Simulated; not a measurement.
# MnF2 (P4_2/mnm): further runs

One crystal, MnF2, is run at these levels: PBE; tasks: single point.

All numbers are computed with an electronic-structure code; they aren't measurements. Logs are shortened: lines on timing, memory, paths and dates and some standing lists are left out, and cuts for length are marked.

**1. The structure**

Symmetry: P4_2/mnm, No. 136, tetragonal system. The conventional cell has a = 4.874 Å, b = 4.874 Å, c = 3.311 Å, α = 90.00°, β = 90.00°, γ = 90.00°. Mn (site symmetry mmm) has 6 F at 2.10 to 2.13 Å as nearest neighbours. F (site symmetry m2m) has 3 Mn at 2.10 to 2.13 Å as nearest neighbours.

**2. Single point, PBE**

The input, input.yaml:

```yaml
crystal:
  lattice:
    - [4.8738, 0.0, 0.0]
    - [0.0, 4.8738, 0.0]
    - [0.0, 0.0, 3.3107]
  atoms:
    - { symbol: Mn, position: [0.5, 0.5, 0.5] }
    - { symbol: Mn, position: [0.0, 0.0, 0.0] }
    - { symbol: F, position: [0.8053, 0.1947, 0.5] }
    - { symbol: F, position: [0.6947, 0.6947, 0.0] }
    - { symbol: F, position: [0.1947, 0.8053, 0.5] }
    - { symbol: F, position: [0.3053, 0.3053, 0.0] }
hamiltonian:
  xc: pbe
  pseudopotentials: { kind: paw }
kpoints:
  mp_grid: { grid: [6, 6, 8] }
scf:
  occupations: { method: fermi_dirac, width: 0.05 }
output:
  forces: true
  stress: true
  eigenvalues: true
```

Potentials or basis: built-in PAW.

The run is started by

```
dft run input.yaml --threads 2 --pin off --max-ram 5632MiB --backend cpu --events-out ev --progress --plain --runs-dir out
```

Output:

```text
Warning: RAYON_NUM_THREADS=2 ignored (pool sized by the plan → 2); use --threads N
Engine: dft, aarch64-unknown-linux-gnu
Pseudopotentials: kind: paw
Pseudopotential: Mn, paw, valence charge 15, recommended cutoff 420 eV (normal), Mn.paw
Pseudopotential: F, paw, valence charge 7, recommended cutoff 420 eV (normal), F.paw
Functional definition: PBE
  parameter kappa = 0.804
  parameter beta = 0.06672455060314922
  exchange = pbe_x(kappa = kappa, mu = beta*pi^2/3)
  correlation = pbe_c(beta = beta)
Crystal: 6 atoms, lattice volume = 78.642 Å³
Basis set: ecut = 420 eV, 1519 PW (Γ), exchange–correlation on 72×72×48 points (8 copies of the dense FFT grid, shifted against one another)
Bands: 35, of which v1, the nominal top of the filled ones, is band 29 counted from 1 (28 counted from 0)
Symmetry: 16 space group operations
Space group: P42/mnm (ITA 136), of the structure as read, at distance tolerance 4.3e-5 Å
k-points: 50 of 288
Non-local potential: Mn, projectors of the file, l = 0: 3, l = 1: 2, l = 2: 3, l = 3: 1
Non-local potential: F, projectors of the file, l = 0: 2, l = 1: 2, l = 2: 1
PAW form: soft (Blöchl's): semilocal exchange-correlation on the pseudo side does not see the compensation charge
PAW one-centre angular grid: Mn, 590 points (default); XC on 64 Gauss nodes
PAW one-centre angular grid: F, 110 points (default); XC on 64 Gauss nodes
Initial density: superposition of atomic densities (neutral atoms: chi_scale 0, normalization atom), corrected by the library's trained network
Initial wavefunctions: pseudopotential atomic-orbital guess
Functional: x = pbe(κ = 0.804, μ = 0.2195149727645171), c = pbe(β = 0.06672455060314922)
SCF iter   1: F=—  HF=-11028.165803 eV  |F-HF|=—  |Δ(HF+E_count)|=         —  Δρ=1.62e-2  dr2=5.33e-2  ethr=1.77e-3  ⟨swp⟩=5.8  Hψ=5963  notcnv=0
preconditioner: auto → LDOS  [metal: Δε(μ)=0.005 eV  Ē_g=9.723 eV  σ=0.050 eV  W_gap=0.03  n_scr=22 (ndim 8)  ℏωp=27.1 eV  f_vac=0.159  D(μ)=15.63/eV (n_scr^D=282)  β→1.0]
SCF iter   2: F=—  HF=-11028.254199 eV  |F-HF|=—  |Δ(HF+E_count)|=   8.84e-2  Δρ=5.12e-2  dr2=5.23e-1  ethr=9.19e-5  ⟨swp⟩=2.1  Hψ=3903  notcnv=0
SCF iter   3: F=—  HF=-11028.157812 eV  |F-HF|=—  |Δ(HF+E_count)|=   9.64e-2  Δρ=5.55e-3  dr2=8.16e-3  ethr=9.19e-5  ⟨swp⟩=2.3  Hψ=3497  notcnv=0
SCF iter   4: F=—  HF=-11028.156906 eV  |F-HF|=—  |Δ(HF+E_count)|=   9.06e-4  Δρ=3.44e-3  dr2=3.18e-3  ethr=1.41e-5  ⟨swp⟩=1.0  Hψ=1759  notcnv=0
SCF iter   5: F=—  HF=-11028.156416 eV  |F-HF|=—  |Δ(HF+E_count)|=   4.90e-4  Δρ=1.07e-3  dr2=7.68e-4  ethr=5.47e-6  ⟨swp⟩=1.0  Hψ=1750  notcnv=0
SCF iter   6: F=—  HF=-11028.156343 eV  |F-HF|=—  |Δ(HF+E_count)|=   7.34e-5  Δρ=6.72e-4  dr2=1.58e-4  ethr=1.32e-6  ⟨swp⟩=2.0  Hψ=2017  notcnv=0
SCF iter   7: F=—  HF=-11028.156324 eV  |F-HF|=—  |Δ(HF+E_count)|=   1.89e-5  Δρ=3.95e-4  dr2=3.35e-5  ethr=2.72e-7  ⟨swp⟩=2.4  Hψ=2546  notcnv=0
SCF iter   8: F=—  HF=-11028.156146 eV  |F-HF|=—  |Δ(HF+E_count)|=   1.78e-4  Δρ=1.44e-4  dr2=4.45e-6  ethr=5.78e-8  ⟨swp⟩=2.0  Hψ=3127  notcnv=0
SCF iter   9: F=—  HF=-11028.156145 eV  |F-HF|=—  |Δ(HF+E_count)|=   8.50e-7  Δρ=6.45e-5  dr2=8.51e-7  ethr=7.67e-9  ⟨swp⟩=2.1  Hψ=2085  notcnv=0
SCF iter  10: F=-11028.156145 eV  HF=-11028.156145 eV  |F-HF|=9.64e-11  |Δ(HF+E_count)|=   1.55e-7  Δρ=2.21e-6  dr2=2.14e-9  ethr=1.72e-10  ⟨swp⟩=3.0  Hψ=6644  notcnv=0
SCF 1 converged in 10 iterations: F = -11028.156145 eV  dr2 = 2.14e-9
SCF converged after 10 iterations
Free energy (F): -11028.156145 eV
Harris-Foulkes:  -11028.156145 eV  (|F-HF|=9.64e-11)
Internal energy: -11028.013973 eV  (E = F + TS)
E sigma→0 (E₀):  -11028.085059 eV
Entropy (-TS):   -0.142172 eV (-23.695 meV/atom)
Fermi energy:    7.162776 eV
--- Per-component energies (eV) ---
  E_band       = -826.978733
  E_kinetic    = 1422.457958
  E_local      = -7202.394917  (includes V_loc(G=0)·N_el)
  E_nonlocal   = 792.224709
  E_hartree    = 2860.885443
  E_xc         = -536.806688
  E_vxc        = -686.858883  (∫ρ·V_xc dr)
  E_paw        = -3409.381064  (= ΣΔE_a)
  E_vpaw       = -874.185215  (= ΣTr[D̂ρ^β])
  E_aug_tail   = 0.008153  (compensation charges beyond the density's cutoff)
  E_ewald      = -4955.007567
  E_smearing   = -0.142172  (= −TS)
  E_closure    = 0.000000  (closes the sum)
  Σ components = -11028.156145   (vs F -11028.156145, Δ=0.00e0)
--- Forces (eV/Å), atoms counted from 1 ---
  atom   1  Mn     0.00000000    -0.00000000     0.00000000
  atom   2  Mn    -0.00000000     0.00000000     0.00000000
  atom   3  F      0.02316887    -0.02316887     0.00000000
  atom   4  F     -0.02316887    -0.02316887     0.00000000
  atom   5  F     -0.02316887     0.02316887     0.00000000
  atom   6  F      0.02316887     0.02316887     0.00000000
  max |Σ_I F_I| component: 1.04e-17 eV/Å
--- Stress (GPa, compression-positive) ---
      -14.121401       0.000000       0.000000
        0.000000     -14.121401       0.000000
        0.000000       0.000000     -18.783841
  P = ⅓ Tr σ = -15.6755 GPa (-156.755 kbar)
--- Band table (eV; the first three rows and the last of 50) ---
  k-point 0: bands = ["-71.9513", "-71.9508", "-40.8129", "-40.8129", "-40.7174", "-40.7152", "-40.6913", "-40.6913", "-17.8138", "-17.3314", "-17.2742", "-17.2742", "-1.1285", "-0.1506", "0.3659", "0.6371", "0.6371", "0.7598", "0.7978", "0.7978", "1.6261", "2.0481", "2.0481", "2.3523", "6.6988", "6.7517", "6.8597", "6.9054", "6.9054", "7.3947", "7.4323", "8.3862", "8.3862", "8.7810", "8.8492"]
  k-point 1: bands = ["-71.9511", "-71.9506", "-40.8126", "-40.8126", "-40.7208", "-40.7188", "-40.6907", "-40.6907", "-17.7783", "-17.3312", "-17.2764", "-17.2764", "-1.0364", "-0.1235", "0.4519", "0.5170", "0.5170", "0.6255", "0.9407", "0.9407", "1.3827", "1.9768", "1.9768", "2.2999", "6.7427", "6.8266", "6.8463", "6.9155", "6.9155", "7.3883", "7.4767", "8.2906", "8.2906", "8.7006", "9.2492"]
  k-point 2: bands = ["-71.9506", "-71.9503", "-40.8121", "-40.8121", "-40.7291", "-40.7276", "-40.6893", "-40.6893", "-17.6840", "-17.3392", "-17.2818", "-17.2818", "-0.7912", "-0.0706", "0.3336", "0.4374", "0.4374", "0.6961", "0.8493", "1.0654", "1.0654", "1.8055", "1.8055", "2.1349", "6.8291", "6.8420", "6.9580", "6.9580", "6.9760", "7.2683", "7.6666", "8.1007", "8.1007", "8.4797", "10.3088"]
  k-point 49: bands = ["-71.9499", "-71.9499", "-40.8113", "-40.8113", "-40.7404", "-40.7404", "-40.6873", "-40.6873", "-17.4226", "-17.4226", "-17.3136", "-17.3136", "-0.6709", "-0.6709", "-0.0117", "-0.0117", "0.6229", "0.6229", "0.9239", "0.9239", "1.8707", "1.8707", "1.9341", "1.9341", "6.8975", "6.8975", "7.0228", "7.0228", "7.1131", "7.1131", "7.8507", "7.8507", "8.1074", "8.1074", "14.7393"]
```

Run time: 5 s. Hardware: 2 threads of Arm Neoverse V1, shared host; peak memory 0.4 GiB.

What came out:

```
Free energy            : -11028.1561 eV
Pressure               : -15.7 GPa
Largest force          : 0.033 eV/Å
Band gap on the k mesh : none (metal or under the smearing width)
```

Forces on the atoms (eV/Å):
```
Mn   0.000  0.000  0.000
Mn   0.000  0.000  0.000
F    0.023 -0.023  0.000
F   -0.023 -0.023  0.000
F   -0.023  0.023  0.000
F    0.023  0.023  0.000
```

Caveat: the pressure holds a Pulay correction of +0.7 GPa for the finite cutoff; the run has no spin polarisation; semilocal functionals often make such compounds metallic where correlation or magnetic order opens a gap, which also shifts bond lengths. Spin polarisation is off, so any magnetic state and its effect on volume and gap are missing.

**3. Single point, PBE, collinear spin, ferromagnetic start**

input.yaml: that of step 2 with these lines changed.

```diff
@@ -6,4 +6,4 @@
   atoms:
-    - { symbol: Mn, position: [0.5, 0.5, 0.5] }
-    - { symbol: Mn, position: [0.0, 0.0, 0.0] }
+    - { symbol: Mn, position: [0.5, 0.5, 0.5], spin: 4.0 }
+    - { symbol: Mn, position: [0.0, 0.0, 0.0], spin: 4.0 }
     - { symbol: F, position: [0.8053, 0.1947, 0.5] }
@@ -15,2 +15,4 @@
   pseudopotentials: { kind: paw }
+magnetization:
+  spin_polarized: true
 kpoints:
```

Potentials or basis: built-in PAW.

The run is started by

```
dft run input.yaml --threads 2 --pin off --max-ram 5632MiB --backend cpu --events-out ev --progress --plain --runs-dir out
```

Wall time 14 s (2 threads of Arm Neoverse V1, shared host); peak memory 0.51 GiB.

The run converged. Its results:

```
Free energy            : -11033.9542 eV
Pressure               : 3.7 GPa
Largest force          : 0.041 eV/Å
Band gap on the k mesh : 1.10 eV, direct
Net moment             : 10.00 μB per cell
Absolute moment        : 10.00 μB per cell
Site moments           : Mn +4.19; F +0.10 μB
```

Forces on the atoms (eV/Å):
```
Mn   0.000  0.000  0.000
Mn   0.000  0.000  0.000
F   -0.029  0.029  0.000
F    0.029  0.029  0.000
F    0.029 -0.029  0.000
F   -0.029 -0.029  0.000
```

Stress tensor (GPa, compression positive):
```
3.59 0.00 0.00
0.00 3.59 0.00
0.00 0.00 3.98
```

Levels at points of the mesh, in eV from the valence-band top:
Spin up:
| k point | band 32 | band 33 | band 34 | band 35 | band 36 | band 37 |
| --- | --- | --- | --- | --- | --- | --- |
| (0.00, 0.00, 0.00) | -0.56 | -0.56 | 0.00 | 1.10 | 6.46 | 6.46 |
| (0.00, 0.00, -0.50) | -1.23 | -1.00 | -1.00 | 5.70 | 5.70 | 9.54 |
| (0.00, -0.50, 0.00) | -0.81 | -0.68 | -0.68 | 3.45 | 3.45 | 7.76 |
| (0.00, -0.50, -0.50) | -1.65 | -0.32 | -0.32 | 6.82 | 6.82 | 6.87 |
| (-0.50, -0.50, 0.00) | -1.11 | -0.56 | -0.56 | 4.94 | 4.94 | 5.52 |
| (-0.50, -0.50, -0.50) | -1.26 | -0.83 | -0.83 | 6.76 | 6.76 | 7.89 |
Spin down:
| k point | band 20 | band 21 | band 22 | band 23 | band 24 | band 25 | band 26 | band 27 | band 28 | band 29 |
| --- | --- | --- | --- | --- | --- | --- | --- | --- | --- | --- |
| (0.00, 0.00, 0.00) | -5.96 | -5.10 | -4.71 | -4.71 | -4.42 | 1.70 | 1.75 | 2.15 | 2.23 | 2.23 |
| (0.00, 0.00, -0.50) | -5.75 | -5.33 | -5.33 | -5.12 | -5.12 | 2.16 | 2.16 | 2.25 | 2.25 | 2.30 |
| (0.00, -0.50, 0.00) | -5.72 | -5.49 | -5.49 | -4.75 | -4.75 | 1.92 | 1.92 | 2.35 | 2.35 | 2.37 |
| (0.00, -0.50, -0.50) | -5.99 | -5.17 | -5.17 | -4.92 | -4.92 | 1.89 | 1.89 | 2.30 | 2.30 | 2.50 |
| (-0.50, -0.50, 0.00) | -5.53 | -5.16 | -5.16 | -5.07 | -5.07 | 1.80 | 1.80 | 2.25 | 2.25 | 2.39 |
| (-0.50, -0.50, -0.50) | -5.72 | -4.90 | -4.90 | -4.82 | -4.82 | 2.13 | 2.13 | 2.23 | 2.23 | 2.38 |

Caveat: the magnetic or orbital state may not be the lowest; the pressure holds a Pulay correction of +0.6 GPa for the finite cutoff; only a ferromagnetic start was run, and an antiferromagnetic order may lie lower in energy.

**4. Single point, PBE, collinear spin, antiferromagnetic start**

input.yaml: that of step 3 with these lines changed.

```diff
@@ -7,3 +7,3 @@
     - { symbol: Mn, position: [0.5, 0.5, 0.5], spin: 4.0 }
-    - { symbol: Mn, position: [0.0, 0.0, 0.0], spin: 4.0 }
+    - { symbol: Mn, position: [0.0, 0.0, 0.0], spin: -4.0 }
     - { symbol: F, position: [0.8053, 0.1947, 0.5] }
@@ -25 +25,5 @@
   eigenvalues: true
+  write_density: true
+  write_potential: true
+  elf: true
+  volumetric_format: npy
```

The run is started by

```
dft run input.yaml --threads 2 --pin off --max-ram 5632MiB --backend cpu --events-out ev --progress --plain --runs-dir out
```

Run time: 22 s. Hardware: 2 threads of Arm Neoverse V1, shared host; peak memory 0.58 GiB.

It converged, with:

```
Free energy            : -11034.0719 eV
Pressure               : 2.6 GPa
Largest force          : 0.104 eV/Å
Band gap on the k mesh : 2.17 eV, indirect (least direct gap 2.23 eV)
Net moment             : 0.00 μB per cell
Absolute moment        : 9.59 μB per cell
Site moments           : Mn +4.15, -4.15; F -0.03, +0.03 μB
```

Forces on the atoms (eV/Å):
```
Mn   0.000  0.000  0.000
Mn   0.000  0.000  0.000
F   -0.074  0.074  0.000
F    0.074  0.074  0.000
F    0.074 -0.074  0.000
F   -0.074 -0.074  0.000
```

Stress tensor (GPa, compression positive):
```
2.62 0.00 0.00
0.00 2.62 0.00
0.00 0.00 2.72
```

Levels at points of the mesh, in eV from the valence-band top:
Spin up:
```
              k point  band 26  band 27  band 28  band 29  band 30  band 31  band 32  band 33
   (0.00, 0.00, 0.00)    -1.47    -1.29    -0.41    -0.06     2.17     2.56     3.03     3.04
  (0.00, 0.00, -0.50)    -1.45    -1.18    -0.54    -0.28     2.79     2.87     2.93     3.64
  (0.00, -0.50, 0.00)    -1.42    -1.27    -0.11     0.00     2.55     2.97     3.00     3.83
 (0.00, -0.50, -0.50)    -1.47    -1.29    -0.65    -0.09     2.77     2.86     3.00     3.64
 (-0.50, -0.50, 0.00)    -1.46    -1.22    -0.56    -0.06     2.62     3.02     3.03     3.26
(-0.50, -0.50, -0.50)    -1.48    -1.28    -0.57    -0.13     2.76     2.85     3.00     3.56
```
Spin down:
```csv
k point,band 27,band 28,band 29,band 30,band 31,band 32
"(0.00, 0.00, 0.00)",-1.29,-0.41,-0.06,2.17,2.56,3.03
"(0.00, 0.00, -0.50)",-1.18,-0.54,-0.28,2.79,2.87,2.93
"(0.00, -0.50, 0.00)",-1.27,-0.11,0.00,2.55,2.97,3.00
"(0.00, -0.50, -0.50)",-1.29,-0.65,-0.09,2.77,2.86,3.00
"(-0.50, -0.50, 0.00)",-1.22,-0.56,-0.06,2.62,3.02,3.03
"(-0.50, -0.50, -0.50)",-1.28,-0.57,-0.13,2.76,2.85,3.00
```

Caveat: the pressure holds a Pulay correction of +0.6 GPa for the finite cutoff. As with any semilocal functional, this PBE gap is likely too small.
